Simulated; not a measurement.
Runs of the program on VO2. Symmetry: C2/m, No. 12, monoclinic system. Conventional cell: a = 12.030 Å, b = 3.693 Å, c = 6.420 Å, α = 90.00°, β = 106.10°, γ = 90.00°. V (site symmetry m) has 5 O at 1.83 to 1.92 Å as nearest neighbours. V (site symmetry m) has 1 O at 1.66 Å as nearest neighbours. Around O (site symmetry m) lie 4 V at 1.97 to 2.18 Å. O (site symmetry m) has 3 V at 1.83 to 1.96 Å as nearest neighbours. O (site symmetry m) has 1 V at 1.66 Å as nearest neighbours. O (site symmetry m) is surrounded by 3 V at 1.92 to 1.97 Å.

| task | level | smearing | points for each segment of the path | gap on the mesh (eV) | pressure (GPa) | moment (μB) | largest force (eV/Å) |
| --- | --- | --- | --- | --- | --- | --- | --- |
| band structure | RPBE | fermi-dirac 0.05 eV | 10 | none | (c) | 4.00 | 3.21 |
| single point | PBE | gaussian 0.011 eV | - | none | 4.0 | 4.00 | (b) |
| band structure | PBEsol | fermi-dirac 0.05 eV | 10 | none | (a) | 4.00 | 2.97 |
| band structure | PBE | fermi-dirac 0.05 eV | 10 | none | 4.1 | 4.00 | 3.12 |

Alike in all rows: potentials or basis built-in PAW; spin collinear, ferromagnetic start; cell as given; k mesh 8 × 8 × 5; cutoff (eV) 420.

Question: Estimate the missing entries.

Answer: (a) -2.5; (b) 3.10; (c) 8.7.

Caveats: semilocal functionals often make such compounds metallic where correlation or magnetic order opens a gap, which also shifts bond lengths; forces of over 1 eV/Å show positions far from the minimum, so gaps and moduli don't describe the material at rest; the PAW data sets come from PBE, with cores solved anew for the run's functional, which leaves a small shift of forces and pressure (some runs).

A gap of «none» marks a metal or a gap under the smearing width.

Wall time of the runs with 12 atoms in the input: PBE single point, 89 s; PBE band structure, 2.6 min; RPBE band structure, 3.4 min; PBEsol band structure, 5 min. They ran on 4 threads of AMD EPYC (Zen 3). Launch command: `dft run input.yaml --threads 4 --pin off --max-ram 11264MiB --backend cpu --events-out ev --progress --plain --runs-dir out`. Each time covers all that its run computed. The hosts were shared, so the times are rough. The program was a development build.
